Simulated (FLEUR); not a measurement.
# ZrS (P1) in FLEUR: convergence with muffin-tin radii scaled

Aim: find how far muffin-tin radii scaled must go before the results for ZrS settle, at PBEsol. This setting moves, with any that are tied to it; all else stays.

Everything below comes from runs of FLEUR MaX-R8.1 (later development tree). Logs are shortened: lines on timing, memory, paths and dates and some standing lists are left out, and cuts for length are marked.

### 1 The cell of the first run

The typed cell holds 2 atoms: a = 3.712 Å, b = 3.712 Å, c = 3.712 Å, α = 60.00°, β = 60.00°, γ = 60.00°.

The cell isn't the ideal one: atoms moved at random.

### 2 With muffin-tin radii scaled 0.75

Contents of inp.xml:

```xml
<?xml version="1.0" encoding="UTF-8" standalone="no"?>
<fleurInput fleurInputVersion="0.39">
   <comment>
      ZrS                                                                                                 
   </comment>
   <calculationSetup>
      <cutoffs Kmax="5.16" Gmax="16.0" GmaxXC="16.0" numbands="0"/>
      <scfLoop itmax="60" minDistance="0.00001" maxIterBroyd="15" imix="Anderson" alpha="0.05" precondParam="0.0" spinf="2.0" sdNocoIR="T"/>
      <coreElectrons ctail="T" frcor="F" kcrel="0" coretail_lmax="0"/>
      <xcFunctional name="PBEs" relativisticCorrections="F"/>
      <magnetism jspins="1"/>
      <soc l_soc="F" theta="0.0" phi="0.0" spav="F"/>
      <expertModes spex="0" secvar="F"/>
      <geometryOptimization l_f="T" forcealpha="1.0" forcemix="BFGS" epsdisp="0.0005" epsforce="0.0002"/>
      <ldaU l_linMix="F" mixParam="0.05" spinf="1.0"/>
   </calculationSetup>
   <cell>
      <bzIntegration valenceElectrons="18.0" mode="hist" fermiSmearingEnergy="0.00183747">
         <kPointListSelection listName="default-1"/>
         <!-- k-points included here -->
         <xi:include xmlns:xi="http://www.w3.org/2001/XInclude" href="kpts.xml"> </xi:include>
      </bzIntegration>
      <!-- symmetry operations included here -->
      <xi:include xmlns:xi="http://www.w3.org/2001/XInclude" href="sym.xml"> </xi:include>
      <bulkLattice scale="1.0">
         <bravaisMatrix>
            <row-1>    0.0000000000000000     4.9605310770749993     4.9605310770749993</row-1>
            <row-2>    4.9605310770749993     0.0000000000000000     4.9605310770749993</row-2>
            <row-3>    4.9605310770749993     4.9605310770749993     0.0000000000000000</row-3>
         </bravaisMatrix>
      </bulkLattice>
   </cell>
   <atomSpecies>
      <species name="Zirconium (Zr)" element="Zr" atomicNumber="40">
         <mtSphere radius="1.897" gridPoints="847" logIncrement="0.015"/>
         <atomicCutoffs lmax="10" lnonsphr="10"/>
         <electronConfig flipSpins="F">
            <coreConfig>(1s1/2) (2s1/2) (2p1/2) (2p3/2) (3s1/2) (3p1/2) (3p3/2) (3d3/2) (3d5/2)</coreConfig>
            <valenceConfig>(4s1/2) (4p1/2) (4p3/2) (5s1/2) (4d3/2) (4d5/2)</valenceConfig>
            <stateOccupation state="(4d3/2)" spinUp="0.400000" spinDown="0.400000"/>
            <stateOccupation state="(4d5/2)" spinUp="0.600000" spinDown="0.600000"/>
         </electronConfig>
         <energyParameters s="5" p="5" d="4" f="4"/>
         <lo type="SCLO" l="0" n="4" eDeriv="0"/>
         <lo type="SCLO" l="1" n="4" eDeriv="0"/>
         <lo type="SCLO" l="1" n="4" eDeriv="1"/>
         <lo type="SCLO" l="2" n="4" eDeriv="2"/>
         <lo type="SCLO" l="3" n="4" eDeriv="2"/>
      </species>
      <species name="Sulfur (S)" element="S" atomicNumber="16">
         <mtSphere radius="1.425" gridPoints="635" logIncrement="0.018"/>
         <atomicCutoffs lmax="8" lnonsphr="8"/>
         <electronConfig flipSpins="F">
            <coreConfig>(1s1/2) (2s1/2) (2p1/2) (2p3/2)</coreConfig>
            <valenceConfig>(3s1/2) (3p1/2) (3p3/2)</valenceConfig>
            <stateOccupation state="(3p1/2)" spinUp="0.666667" spinDown="0.666667"/>
            <stateOccupation state="(3p3/2)" spinUp="1.333333" spinDown="1.333333"/>
         </electronConfig>
         <energyParameters s="3" p="3" d="3" f="4"/>
         <lo type="SCLO" l="0" n="3" eDeriv="2"/>
         <lo type="SCLO" l="1" n="3" eDeriv="2"/>
         <lo type="SCLO" l="2" n="3" eDeriv="2"/>
         <lo type="SCLO" l="3" n="4" eDeriv="2"/>
      </species>
   </atomSpecies>
   <atomGroups>
      <atomGroup species="Zirconium (Zr)">
         <relPos label="                   1">.0058330000 .0148380000 -.0148130000</relPos>
         <force calculate="T" relaxXYZ="TTT"/>
      </atomGroup>
      <atomGroup species="Sulfur (S)">
         <relPos label="                   2">-.4978010000 .4925950000 .4942900000</relPos>
         <force calculate="T" relaxXYZ="TTT"/>
      </atomGroup>
   </atomGroups>
   <output dos="F" band="F" slice="F">
      <checks vchk="F" cdinf="F"/>
      <bandDOS minEnergy="-.5*Htr" maxEnergy="0.5*Htr" sigma="0.015" storeEVData="T"/>
      <vacuumDOS vacdos="F" integ="F" star="F" nstars="0" locx1="0.0" locy1="0.0" locx2="0.0" locy2="0.0" nstm="0" tworkf="0.0"/>
      <unfoldingBand unfoldBand="F" supercellX="1" supercellY="1" supercellZ="1"/>
      <plotting iplot="0" polar="F">
         <plot TwoD="T" vec1="  1.0  0.0  0.0" vec2="  0.0  1.0  0.0" vec3="  0.0  0.0  1.0" zero="  0.0  0.0  0.0" file="plot"/>
      </plotting>
      <chargeDensitySlicing numkpt="0" minEigenval="0.0" maxEigenval="0.0" nnne="0" pallst="F"/>
      <specialOutput eonly="F"/>
      <moessbauerParams electricFieldGradient="T" isomerShift="T" coreHyperfine="T" valenceHyperfine="T"/>
      <magneticCircularDichroism mcd="F" energyLo="-10.0" energyUp="0.0"/>
   </output>
  <!-- We include the file relax.xml here to enable relaxations (see documentation) -->
  <xi:include xmlns:xi="http://www.w3.org/2001/XInclude" href="relax.xml"> <xi:fallback/> </xi:include>
</fleurInput>
```

Contents of crystal.txt:

```
ZrS
&input cartesian=F /
0.0000000000  2.6250000000  2.6250000000
2.6250000000  0.0000000000  2.6250000000
2.6250000000  2.6250000000  0.0000000000
1.8897261246
1.0 1.0 1.0

2
40 0.0058330000  0.0148380000  -0.0148130000
16 0.5021990000  0.4925950000  0.4942900000

&kpt div1=4 div2=4 div3=4 gamma=T /
```

Potentials or basis: all-electron, FLAPW.

The run is started by

```sh
$ inpgen -f crystal.txt -profile fastHighL
$ # inp.xml edited to the form shown
$ fleur_MPI
```

Wall time 13 min (1 thread of Arm Neoverse V2, shared host); peak memory 0.2 GiB.

The run did not converge.

### 3 With muffin-tin radii scaled 0.8

Edit inp.xml of step 2 so:

```diff
@@ -34,3 +34,3 @@
       <species name="Zirconium (Zr)" element="Zr" atomicNumber="40">
-         <mtSphere radius="1.897" gridPoints="847" logIncrement="0.015"/>
+         <mtSphere radius="2.024" gridPoints="847" logIncrement="0.015"/>
          <atomicCutoffs lmax="10" lnonsphr="10"/>
@@ -50,3 +50,3 @@
       <species name="Sulfur (S)" element="S" atomicNumber="16">
-         <mtSphere radius="1.425" gridPoints="635" logIncrement="0.018"/>
+         <mtSphere radius="1.52" gridPoints="635" logIncrement="0.018"/>
          <atomicCutoffs lmax="8" lnonsphr="8"/>
```

crystal.txt is that of step 2.

Potentials or basis: all-electron, FLAPW.

The run is started by

```sh
$ inpgen -f crystal.txt -profile fastHighL
$ # inp.xml edited to the form shown
$ fleur_MPI
```

What it wrote:

```text
Welcome to FLEUR        (www.flapw.de)
      MaX-Release 8.1          (www.max-centre.eu)

 ========== k-point set info ==========
 Selected k-point list: default-1
 k-point list type: mesh
 4 x 4 x 4
 Number of k points: 36

 ------------Calculation Setup---------------------------
 Number of MPI-tasks      :            1
 Number of PE/node        :            1
 Number of OMP-threads    :            1
 Most efficient MPI parallelization for:
           1           2           3           4           6           9          12          18          36
 Additional eigenvalue parallelization possible
 Number of basis functions:          658
 Approximate size of matrices (H+S) per k-point:         0.013 GB
 --------------------------------------------------------
 Iteration:     1   Distance:       4.76227667 me/bohr^3
 Iteration:     2   Distance:       4.26876112 me/bohr^3
 Iteration:     3   Distance:       2.04468824 me/bohr^3
 Iteration:     4   Distance:       0.54579802 me/bohr^3
 Iteration:     5   Distance:       0.38624866 me/bohr^3
 Iteration:     6   Distance:       0.06940812 me/bohr^3
 Iteration:     7   Distance:       0.05919492 me/bohr^3
 Iteration:     8   Distance:       0.01500116 me/bohr^3
 Iteration:     9   Distance:       0.00166301 me/bohr^3
 Iteration:    10   Distance:       0.00135493 me/bohr^3
 Iteration:    11   Distance:       0.00050014 me/bohr^3
 Iteration:    12   Distance:       0.00011212 me/bohr^3
 Iteration:    13   Distance:       0.00007768 me/bohr^3
 Iteration:    14   Distance:       0.00000641 me/bohr^3
 Reset of history

 ********************************************************************
 Run finished successfully
 Stop message:
   Structural relaxation: new displacements generated
 ********************************************************************
```

out.xml (last iteration):

```text
<iteration numberForCurrentRun="   15" overallNumber="   15">
         <energyParameters units="Htr">
            <atomicEP atomType="1" spin="1" branch="5s" branchLowest="-1.06" branchHighest="4.94" value="0.0521920120"/>
            <atomicEP atomType="1" spin="1" branch="5p" branchLowest="-0.08" branchHighest="5.80" value="0.1581103506"/>
            <atomicEP atomType="1" spin="1" branch="4d" branchLowest="-5.75" branchHighest="1.53" value="0.2110419713"/>
            <atomicEP atomType="1" spin="1" branch="4f" branchLowest="-9.99" branchHighest="3.12" value="0.3972703418"/>
            <loAtomicEP atomType="1" spin="1" branch="4s" branchLowest="-14.18" branchHighest="-1.06" value="-1.3422483551"/>
            <loAtomicEP atomType="1" spin="1" branch="4p" branchLowest="-10.99" branchHighest="-0.08" value="-0.5567900495"/>
            <loAtomicEP atomType="1" spin="1" branch="4p" branchLowest="-10.99" branchHighest="-0.08" value="-0.5567900495"/>
            <loAtomicEP atomType="1" spin="1" branch="4d" branchLowest="-5.75" branchHighest="1.53" value="0.2108151692"/>
            <loAtomicEP atomType="1" spin="1" branch="4f" branchLowest="-9.99" branchHighest="3.12" value="0.3972730357"/>
            <atomicEP atomType="2" spin="1" branch="3s" branchLowest="-7.10" branchHighest="2.73" value="-0.4497151760"/>
            <atomicEP atomType="2" spin="1" branch="3p" branchLowest="-5.08" branchHighest="3.27" value="-0.2673983459"/>
            <atomicEP atomType="2" spin="1" branch="3d" branchLowest="-9.99" branchHighest="3.40" value="-0.0814111294"/>
            <atomicEP atomType="2" spin="1" branch="4f" branchLowest="-9.99" branchHighest="7.77" value="0.0806226487"/>
            <loAtomicEP atomType="2" spin="1" branch="3s" branchLowest="-7.10" branchHighest="2.73" value="-0.4497151760"/>
            <loAtomicEP atomType="2" spin="1" branch="3p" branchLowest="-5.08" branchHighest="3.27" value="-0.2675454324"/>
[... 85 lines left out ...]
            <chargeDenXCDenIntegral value="-137.3740964372"/>
            <FockExchangeEnergyValence value="0.0000000000"/>
            <FockExchangeEnergyCore value="0.0000000000"/>
            <atomTypeDependentContributions atomType="1">
               <electronNucleiInteractionDifferentMTs value="4318.4874719584"/>
               <MadelungTerm value="-35.9703367595"/>
            </atomTypeDependentContributions>
            <atomTypeDependentContributions atomType="2">
               <electronNucleiInteractionDifferentMTs value="461.6565392390"/>
               <MadelungTerm value="-18.9552101170"/>
            </atomTypeDependentContributions>
            <tkbTimesEntropy value="0.0006522533"/>
            <freeEnergy value="-3995.8664217407"/>
            <extrapolationTo0K value="-3995.8660956141"/>
         </totalEnergy>
         <totalForcesOnRepresentativeAtoms units="Htr/bohr">
            <forceTotal atomType="1" x="0.000124" y="-0.044546" z="0.102539" F_x="-0.00452530" F_y="0.00187786" F_z="-0.00891471"/>
            <forceTotal atomType="2" x="4.895474" y="-0.017416" z="-0.025825" F_x="0.00454434" F_y="-0.00188590" F_z="0.00895144"/>
         </totalForcesOnRepresentativeAtoms>
      </iteration>
```

Run time: 3.5 min. Hardware: 1 thread of Arm Neoverse V2, shared host; peak memory 0.19 GiB.

What came out:

| Item | Value |
| --- | --- |
| Free energy | -108733.0646 eV |
| Largest force | 0.525 eV/Å |
| Band gap on the k mesh | none (metal or under the smearing width) |
| Valence electrons inside the program's atomic spheres | Zr 8.50; S 2.16 (radii Zr 2.024, S 1.52 bohr) |

### 4 With muffin-tin radii scaled 0.85

Edit inp.xml of step 3 so:

```diff
@@ -34,3 +34,3 @@
       <species name="Zirconium (Zr)" element="Zr" atomicNumber="40">
-         <mtSphere radius="2.024" gridPoints="847" logIncrement="0.015"/>
+         <mtSphere radius="2.15" gridPoints="847" logIncrement="0.015"/>
          <atomicCutoffs lmax="10" lnonsphr="10"/>
@@ -50,3 +50,3 @@
       <species name="Sulfur (S)" element="S" atomicNumber="16">
-         <mtSphere radius="1.52" gridPoints="635" logIncrement="0.018"/>
+         <mtSphere radius="1.615" gridPoints="635" logIncrement="0.018"/>
          <atomicCutoffs lmax="8" lnonsphr="8"/>
```

crystal.txt is that of step 3.

The run is started by

```sh
$ inpgen -f crystal.txt -profile fastHighL
$ # inp.xml edited to the form shown
$ fleur_MPI
```

It took 3.4 min on 1 thread of Arm Neoverse V2, shared host; peak memory 0.19 GiB.

Results:

| Property | Result |
| --- | --- |
| Free energy | -108733.0632 eV |
| Largest force | 0.525 eV/Å |
| Band gap on the k mesh | none (metal or under the smearing width) |
| Valence electrons inside the program's atomic spheres | Zr 8.87; S 2.53 (radii Zr 2.15, S 1.615 bohr) |

### 5 With muffin-tin radii scaled 0.9

Edit inp.xml of step 4 so:

```diff
@@ -34,3 +34,3 @@
       <species name="Zirconium (Zr)" element="Zr" atomicNumber="40">
-         <mtSphere radius="2.15" gridPoints="847" logIncrement="0.015"/>
+         <mtSphere radius="2.277" gridPoints="847" logIncrement="0.015"/>
          <atomicCutoffs lmax="10" lnonsphr="10"/>
@@ -50,3 +50,3 @@
       <species name="Sulfur (S)" element="S" atomicNumber="16">
-         <mtSphere radius="1.615" gridPoints="635" logIncrement="0.018"/>
+         <mtSphere radius="1.71" gridPoints="635" logIncrement="0.018"/>
          <atomicCutoffs lmax="8" lnonsphr="8"/>
```

crystal.txt is that of step 4.

The run is started by

```sh
$ inpgen -f crystal.txt -profile fastHighL
$ # inp.xml edited to the form shown
$ fleur_MPI
```

Wall time 3.4 min (1 thread of Arm Neoverse V2, shared host); peak memory 0.19 GiB.

Results:

* Free energy: -108733.0647 eV
* Largest force: 0.524 eV/Å
* Band gap on the k mesh: none (metal or under the smearing width)
* Valence electrons inside the program's atomic spheres: Zr 9.21; S 2.90 (radii Zr 2.277, S 1.71 bohr)

### 6 With muffin-tin radii scaled 0.95

Edit inp.xml of step 5 so:

```diff
@@ -34,3 +34,3 @@
       <species name="Zirconium (Zr)" element="Zr" atomicNumber="40">
-         <mtSphere radius="2.277" gridPoints="847" logIncrement="0.015"/>
+         <mtSphere radius="2.403" gridPoints="847" logIncrement="0.015"/>
          <atomicCutoffs lmax="10" lnonsphr="10"/>
@@ -50,3 +50,3 @@
       <species name="Sulfur (S)" element="S" atomicNumber="16">
-         <mtSphere radius="1.71" gridPoints="635" logIncrement="0.018"/>
+         <mtSphere radius="1.805" gridPoints="635" logIncrement="0.018"/>
          <atomicCutoffs lmax="8" lnonsphr="8"/>
```

crystal.txt is that of step 5.

Potentials or basis: all-electron, FLAPW.

The run is started by

```sh
$ inpgen -f crystal.txt -profile fastHighL
$ # inp.xml edited to the form shown
$ fleur_MPI
```

Wall time 3.4 min (1 thread of Arm Neoverse V2, shared host); peak memory 0.19 GiB.

Results:

- Free energy: -108733.0656 eV
- Largest force: 0.524 eV/Å
- Band gap on the k mesh: none (metal or under the smearing width)
- Valence electrons inside the program's atomic spheres: Zr 9.53; S 3.27 (radii Zr 2.403, S 1.805 bohr)

### 7 With muffin-tin radii scaled 1

Edit inp.xml of step 6 so:

```diff
@@ -34,3 +34,3 @@
       <species name="Zirconium (Zr)" element="Zr" atomicNumber="40">
-         <mtSphere radius="2.403" gridPoints="847" logIncrement="0.015"/>
+         <mtSphere radius="2.53" gridPoints="847" logIncrement="0.015"/>
          <atomicCutoffs lmax="10" lnonsphr="10"/>
@@ -50,3 +50,3 @@
       <species name="Sulfur (S)" element="S" atomicNumber="16">
-         <mtSphere radius="1.805" gridPoints="635" logIncrement="0.018"/>
+         <mtSphere radius="1.9" gridPoints="635" logIncrement="0.018"/>
          <atomicCutoffs lmax="8" lnonsphr="8"/>
```

crystal.txt is that of step 6.

The run is started by

```sh
$ inpgen -f crystal.txt -profile fastHighL
$ # inp.xml edited to the form shown
$ fleur_MPI
```

It took 3.5 min on 1 thread of Arm Neoverse V2, shared host; peak memory 0.19 GiB.

What came out:

* Free energy: -108733.0660 eV
* Largest force: 0.524 eV/Å
* Band gap on the k mesh: none (metal or under the smearing width)
* Valence electrons inside the program's atomic spheres: Zr 9.85; S 3.62 (radii Zr 2.53, S 1.9 bohr)

### 8 Summary

```tsv
muffin-tin radii scaled	energy less the tightest run, at zero smearing (meV/atom)	SCF cycles	CPU time (s)	peak memory (GiB)
0.75	not converged	-	-	-
0.8	0.70	15	210	0.19
0.85	1.40	15	210	0.19
0.9	0.65	15	210	0.19
0.95	0.18	15	210	0.19
1	0.00	15	210	0.19
```

Against the tightest run, the energy stays within 1 meV/atom from 0.9 on. The tightest run that finished is the yardstick and may itself not be fully converged.

Caveats: all runs use coarse meshes.
